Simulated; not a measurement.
# MgNi3C: the effect of fixed moment

The system is MgNi3C.

```
Ni Mg C
1.0
     3.80890    0.00000    0.00000
     0.00000    3.80890    0.00000
     0.00000    0.00000    3.80890
Ni Mg C
3 1 1
Direct
  0.50000 0.50000 0.00000
  0.50000 0.00000 0.50000
  0.00000 0.50000 0.50000
  0.00000 0.00000 0.00000
  0.50000 0.50000 0.50000
```

Alike in all runs:

```yaml
Program: an electronic-structure code
Task: single point
Functional: PBEsol
Potentials_or_basis: built-in PAW
Cutoff: "420 eV (not typed: the program's choice for these potentials)"
k_mesh: 6 × 6 × 6
Occupations: fermi-dirac, width 0.05 eV
```

```csv
fixed moment,spin,starting moments,energy over the lowest run (meV/atom),pressure (GPa)
0,"collinear spin, program default start",-,0.0,-5.3
0.8,"collinear spin, ferromagnetic start","[0.2666666667, 0.2666666667, 0.2666666667, 0.0, 0.0] μB",5.5,-5.1
1.5,"collinear spin, ferromagnetic start","[0.5, 0.5, 0.5, 0.0, 0.0] μB",?,?
2.2,"collinear spin, ferromagnetic start","[0.7333333333, 0.7333333333, 0.7333333333, 0.0, 0.0] μB",87.9,-2.7
3,"collinear spin, ferromagnetic start","[1.0, 1.0, 1.0, 0.0, 0.0] μB",213.3,0.0
3.8,"collinear spin, ferromagnetic start","[1.2666666667, 1.2666666667, 1.2666666667, 0.0, 0.0] μB",435.4,3.6
4.5,"collinear spin, ferromagnetic start","[1.5, 1.5, 1.5, 0.0, 0.0] μB",691.4,8.5
6,"collinear spin, ferromagnetic start","[2.0, 2.0, 2.0, 0.0, 0.0] μB",1340.9,19.6
```

Question: What does the run with fixed moment 1.5 give?

Answer: Energy over the lowest run 28.5 meV/atom; pressure -4.4 GPa.

Worked out: A parabola through the other rows of the energy over the lowest run, of slope 73 meV/atom per unit of fixed moment there, gives 10.6 meV/atom, against the run's 28.5. A parabola through the other rows of the pressure, of slope 1.78 GPa per unit of fixed moment there, gives -4.4 GPa, against the run's -4.4.

Caveats: the total moment is fixed, so each spin has its own Fermi level; the PAW data sets come from PBE, with cores solved anew for the run's functional, which leaves a small shift of forces and pressure; the thresholds are loose for stress.

Time and hardware: 8 timed runs behind this (PBEsol single point; inputs of 5 atoms) needed 0.8 to 1.6 s of wall time each (median 1.3 s), on 2 threads of AMD EPYC 9R45 (Zen 5). Launch command: `dft run input.yaml --threads 2 --pin off --max-ram 5632MiB --backend cpu --events-out ev --progress --plain --runs-dir out`. The hosts were shared with other jobs. The program was a development build.
